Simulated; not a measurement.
LaSi3Ir:

```
Ir La Si
1.0
    -2.13900    2.13900    4.91500
     2.13900   -2.13900    4.91500
     2.13900    2.13900   -4.91500
Ir La Si
1 1 3
Direct
  0.65530 0.65530 0.00000
  0.00000 0.00000 0.00000
  0.41120 0.41120 0.00000
  0.26150 0.76150 0.50000
  0.76150 0.26150 0.50000
```

Base run:

```yaml
Program: an electronic-structure code
Functional: r2SCAN
Potentials_or_basis: built-in PAW
Cutoff: 500 eV
Density_cutoff: 2000 eV
k_mesh: 7 × 7 × 7
Occupations: fermi-dirac, width 0.05 eV
Spin: spin-orbit coupling, no magnetisation
```

Its results: band gap on the k mesh none (metal or under the smearing width); pressure 1.1 GPa; largest force 0.328 eV/Å.

Q: The run is repeated on the same cell with these changes: functional from r2SCAN to PBEsol; cutoff from 500 eV to 420 eV; density cutoff from 2000 eV to 1680 eV. What comes out?

A: Band gap on the k mesh none (metal or under the smearing width); pressure -1.7 GPa; largest force 0.348 eV/Å.

Caveats: the PAW data sets come from PBE, with cores solved anew for the run's functional, which leaves a small shift of forces and pressure; the magnetic or orbital state may not be the lowest (some runs).

Not every run made on this cell is shown here.

Wall time of the runs with 5 atoms in the input: PBEsol band structure with spin-orbit coupling, 61 s on 2 threads of Intel Xeon 6975P-C (Granite Rapids); r2SCAN band structure with spin-orbit coupling, 3.3 min on 2 threads of Intel Xeon Platinum 8259CL (Skylake/Cascade Lake). This isn't a like-for-like benchmark. The hosts were shared, and the program was a development build.
